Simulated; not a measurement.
# Field gradients of Sc₂S₃O₁₂ from run to run

Cell of run 1: a Materials Project structure (computed, not necessarily an observed phase), taken as it stands.

Space group R-3c:H (No. 167); a = 8.7784, c = 22.6614 Å, γ = 120.00°.

| site | Wyckoff | site symmetry | x | y | z |
| --- | --- | --- | --- | --- | --- |
| Sc | 12c | 3. | 0.0000 | 0.0000 | 0.1441 |
| S | 18e | .2 | 0.6199 | 0.6667 | 0.4167 |
| O11 | 36f | 1 | 0.6965 | 0.1569 | 0.5312 |
| O21 | 36f | 1 | 0.6384 | 0.5115 | 0.4253 |

One atom of each set is listed; the run and its k-mesh use a cell of 34 atoms with edges of 9.10, 9.10, 9.10 Å.

All runs are DFT with the program (plane waves and PAW, scalar-relativistic unless spin–orbit coupling is named, Γ-centred meshes, Fermi–Dirac smearing where given) in this cell.

Run 1: PBE, atoms as given; 420 eV, 3×3×3 k-points, smearing 0.02 eV.
Run 2: r2SCAN, atoms as given; 500 eV, 3×3×3 k-points, smearing 0.02 eV.
Run 3: PBE, atoms as given; 350 eV, 3×3×3 k-points, smearing 0.02 eV; this cutoff lies below the one recommended for these PAW files.

| run | Sc V_zz (η) | S V_zz (η) | O11 V_zz (η) | O21 V_zz (η) |
| --- | --- | --- | --- | --- |
| 1 | 0.42 (0.00) | 0.90 (0.17) | 13.50 (0.02) | 13.41 (0.04) |
| 2 | 0.40 (0.00) | 0.87 (0.19) | 13.88 (0.02) | 13.83 (0.03) |
| 3 | ? | ? | ? | ? |

V_zz in 10²¹ V/m².

(1) Estimate the row of run 3.

Results:

(1) Sc: 0.41 (0.00); S: 0.90 (0.17); O11: 13.32 (0.02); O21: 13.23 (0.04). It lies nearest to run 1, from whose tensors on these sites it differs by 0.18 at most (largest principal value of the difference, on O21). Taken one at a time, the functional (r2SCAN with its higher cutoff) moves the tensors on these sites by up to 0.42 (largest principal value of the change, on O21), the cutoff by 0.18 (O21).

In runs 1, 2, 3 the atoms aren't at the calculated equilibrium (largest force 1.1, 0.39, 1.1 eV/Å). The cell isn't the equilibrium one in runs 1, 3 (calculated pressure 5, 5 GPa), and the entry's cell may itself be off.

Run times: 3 timed runs behind this (inputs of 34 atoms) took 41 s to 1.9 min of wall time each, on one thread of Arm Neoverse V2. Launch command: `dft run input.yaml --threads 1 --pin off --max-ram 2560MiB --backend cpu --events-out ev --progress --plain --runs-dir out`. The hosts were shared, so the times are rough. The program was a development build.
